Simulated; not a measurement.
## Gd2Mo2C3

The computed numbers are results of PBE+U (U_eff = 6 eV on Gd 4f), scalar-relativistic (collinear spin) in a plane-wave PAW code at 420 eV, 8×8×6 k-mesh, Gaussian smearing of 0.05 eV. The datasets are the program's generated set soft_2.

```
CELL_PARAMETERS angstrom
5.96185 -1.68759 -0.02040
5.96185 1.68759 -0.02040
-2.28746 0.00000 5.31401
ATOMIC_POSITIONS crystal
Gd 0.39137 0.39137 0.17982
Gd 0.60863 0.60863 0.82018
Mo 0.15852 0.15852 0.32433
Mo 0.84148 0.84148 0.67567
C 0.24963 0.24963 0.72961
C 0.75037 0.75037 0.27039
C 0.00000 0.00000 0.00000
```

The chain of runs began from a measured cell (COD), expanded in volume.

Magnetic state: ferromagnetic, site spin moments Gd 6.94; Mo -0.06 μB.

Path: Γ–C | C2–Y2–Γ–M2–D | D2–A–Γ | L2–Γ–V2, with Γ = (0.000, 0.000, 0.000), C = (-0.274, 0.274, 0.000), C2 = (-0.726, -0.274, 0.000), Y2 = (-0.500, -0.500, 0.000), M2 = (-0.500, -0.500, 0.500), D = (-0.746, -0.254, 0.500), D2 = (-0.254, 0.254, 0.500), A = (0.000, 0.000, 0.500), L2 = (-0.500, 0.000, 0.500), V2 = (-0.500, 0.000, 0.000) in reciprocal vectors of the calculation's cell.

Levels between -4 and 4 eV from the Fermi level at the path's named points:
```tsv
point	spin	below E_F (eV)	above E_F (eV)
Γ	up	-3.95 -3.62 -3.47 -3.01 -2.66 -1.84 -1.53 -1.06 -0.73 -0.69	0.14 0.79 1.56 2.14 2.44 2.90 3.26 3.90
Γ	down	-3.91 -3.68 -3.52 -2.90 -2.68 -1.79 -1.60 -0.76 -0.75 -0.66	0.32 1.27 2.02 2.30 2.46 2.73 3.33 3.70 3.79 3.83
C and C2	up	-3.97 -3.88 -3.00 -2.74 -2.68 -2.35 -2.22 -1.38 -1.06 -1.01	0.52 0.64 1.69 1.69 2.59 3.69 3.91
C and C2	down	-3.93 -3.81 -2.85 -2.63 -2.63 -2.33 -2.14 -1.13 -0.94 -0.81	0.36 0.59 1.57 1.88 2.67 3.53 3.55 3.87 3.95
Y2	up	-3.90 -3.66 -3.62 -3.33 -2.48 -2.00 -1.91 -1.61 -0.28 -0.18	0.97 1.36 1.45 2.21 2.68 3.30 3.38
Y2	down	-3.90 -3.69 -3.66 -3.33 -2.46 -1.88 -1.67 -1.66 -0.05	0.35 0.90 1.39 1.62 2.11 2.71 3.14 3.27 3.74 3.96
M2	up	-3.67 -3.66 -3.51 -3.37 -3.03 -2.26 -1.52 -0.92 -0.75 -0.65 -0.57	1.03 1.13 2.71 3.15 3.38 3.78 3.97
M2	down	-3.78 -3.69 -3.57 -3.36 -3.05 -2.12 -1.59 -0.67 -0.60 -0.46 -0.42	1.05 1.33 2.90 3.36 3.46 3.62 3.79 3.83 3.86 3.95
D and D2	up	-3.63 -3.45 -3.09 -2.74 -2.49 -2.20 -1.82 -1.78 -1.42 -0.66	0.82 0.93 1.45 2.14 2.97 3.06 3.69 3.83
D and D2	down	-3.55 -3.44 -3.06 -2.62 -2.45 -2.13 -1.66 -1.59 -1.33 -0.49	0.71 0.94 1.35 2.21 2.97 3.36 3.46 3.53
A	up	-3.84 -3.50 -3.47 -2.88 -2.29 -1.98 -1.01 -0.56	0.14 0.62 0.71 1.31 1.82 2.73 2.79 3.02 3.73
A	down	-3.99 -3.67 -3.60 -3.56 -2.94 -2.18 -1.97 -0.70 -0.45	0.67 0.70 0.89 1.33 1.88 2.37 3.15 3.15 3.61 3.70 3.90 3.99
L2	up	-3.63 -3.56 -3.19 -3.10 -2.60 -1.91 -1.79 -1.65 -1.40 -0.68	0.89 0.93 1.91 2.03 2.15 3.16 3.82
L2	down	-3.59 -3.51 -3.14 -2.95 -2.58 -1.75 -1.63 -1.47 -1.40 -0.52	0.76 0.87 1.91 2.10 2.22 3.15 3.77 3.79
V2	up	-3.53 -3.29 -2.86 -2.65 -2.32 -1.93 -1.54 -0.87 -0.56 -0.26	1.01 1.30 2.10 2.85 2.90 3.85
V2	down	-3.43 -3.23 -2.77 -2.56 -2.33 -1.75 -1.26 -0.71 -0.42 -0.40	0.95 1.27 2.06 2.83 2.91 3.75 3.90 3.97
```

Q: By these bands, is it a metal or an insulator, and if it has a gap, where are the band edges on this path?

A: A metal: bands cross the Fermi level.

For elements this heavy, spin–orbit coupling would shift levels and gaps; it isn't included here. The run wasn't fully tested for a lower electronic state. Site moments are of spin, integrated over atomic spheres.

Run time: a run of the calculation behind this (7 atoms in its input, 2 SCF iterations) took 2.6 min on 4 threads of Arm Neoverse V1, with a peak memory of 3.9 GiB. The command was `dft run input.yaml --threads 4 --pin off --max-ram 8192MiB --backend cpu --events-out ev --progress --plain --runs-dir out`. The host was shared, and the program was a development build.
